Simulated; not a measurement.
## FeGe: the effect of fixed moment

FeGe:

```
CELL_PARAMETERS angstrom
4.68900 0.00000 0.00000
0.00000 4.68900 0.00000
0.00000 0.00000 4.68900
ATOMIC_POSITIONS crystal
Ge 0.15800 0.34200 0.65800
Ge 0.34200 0.65800 0.15800
Ge 0.65800 0.15800 0.34200
Ge 0.84200 0.84200 0.84200
Fe 0.86500 0.63500 0.36500
Fe 0.63500 0.36500 0.86500
Fe 0.36500 0.86500 0.63500
Fe 0.13500 0.13500 0.13500
```

Alike in all runs:

- Program: an electronic-structure code
- Task: single point
- Functional: PBEsol
- Potentials or basis: built-in PAW
- Cutoff: 420 eV (not typed: the program's choice for these potentials)
- k mesh: 5 × 5 × 5
- Occupations: fermi-dirac, width 0.05 eV

**Question.** One run gave: energy over the lowest run 126.3 meV/atom; pressure 3.3 GPa; largest force 0.29 eV/Å. Which fixed moment did it use?
A. 18
B. 12
C. 9
D. 3
E. 24

**Answer.** C.

```csv
fixed moment,spin,starting moments,energy over the lowest run (meV/atom),pressure (GPa),largest force (eV/Å)
0,"collinear spin, program default start",-,18.0,-12.9,0.39
3,"collinear spin, ferromagnetic start","[0.0, 0.0, 0.0, 0.0, 0.75, 0.75, 0.75, 0.75] μB",0.0,-11.4,0.19
6,"collinear spin, ferromagnetic start","[0.0, 0.0, 0.0, 0.0, 1.5, 1.5, 1.5, 1.5] μB",9.3,-6.1,0.09
9,"collinear spin, ferromagnetic start","[0.0, 0.0, 0.0, 0.0, 2.25, 2.25, 2.25, 2.25] μB",126.3,3.3,0.29
12,"collinear spin, ferromagnetic start","[0.0, 0.0, 0.0, 0.0, 3.0, 3.0, 3.0, 3.0] μB",402.2,15.2,0.69
15,"collinear spin, ferromagnetic start","[0.0, 0.0, 0.0, 0.0, 3.75, 3.75, 3.75, 3.75] μB",917.5,29.0,1.17
18,"collinear spin, ferromagnetic start","[0.0, 0.0, 0.0, 0.0, 4.5, 4.5, 4.5, 4.5] μB",1673.5,43.7,1.60
24,"collinear spin, ferromagnetic start","[0.0, 0.0, 0.0, 0.0, 6.0, 6.0, 6.0, 6.0] μB",3811.4,76.8,2.06
```

Caveats: the total moment is fixed, so each spin has its own Fermi level; the PAW data sets come from PBE, with cores solved anew for the run's functional, which leaves a small shift of forces and pressure; the thresholds are loose for stress; the pressure on the cell as given is tens of GPa (some runs); forces of over 1 eV/Å show positions far from the minimum, so gaps and moduli don't describe the material at rest (some runs).

Cost: 8 timed runs behind this (PBEsol single point; inputs of 8 atoms) needed 3 to 8.7 s of wall time each (median 6.3 s), on 4 threads of Arm Neoverse V2. Launch command: `dft run input.yaml --threads 4 --pin off --max-ram 11264MiB --backend cpu --events-out ev --progress --plain --runs-dir out`. The hosts were shared, and the program was a development build.
